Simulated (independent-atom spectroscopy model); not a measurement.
## Microprobe k-ratios of MgRh₂O₄

Material: MgRh₂O₄, density 6.296 g/cm³ (from a cell in the Crystallography Open Database). Simulated microprobe data: single-scattering Monte Carlo (8000 tracks, Dirac elastic cross sections, Joy-Luo stopping), k-ratios against notional pure-element standards, absorption on the way out, no fluorescence or Coster-Kronig feeding. H to Be give no line. Absorption of lines under 1 keV comes from tables that are poor there, so their k-ratios are uncertain by tens of per cent; lines near an edge of the matrix are ill-defined too.

Input settings:

```yaml
task: "epma"
elements: ["Mg", "Rh", "O"]
counts: [1, 2, 4]
density: 6.296   # g/cm^3
beam_energy: 20.0   # keV
take_off_angle: 40   # deg
```

Beam 20 keV at normal incidence, take-off angle 40°.

```
 line  mass share (%)  k-ratio  k / mass fraction  escaping fraction  mean depth (nm)
Mg Kα             8.3   0.0401               0.48               0.34              460
Rh Lα            70.0    0.648               0.93               0.81              430
 O Kα            21.8   0.0395               0.18               0.08              480
```

Run: 0.57 s of CPU time on 1 thread of Intel(R) Xeon(R) Processor @ 2.60GHz (shared host), peak memory 0.87 GiB. The time includes the standards where they had not yet been cached.
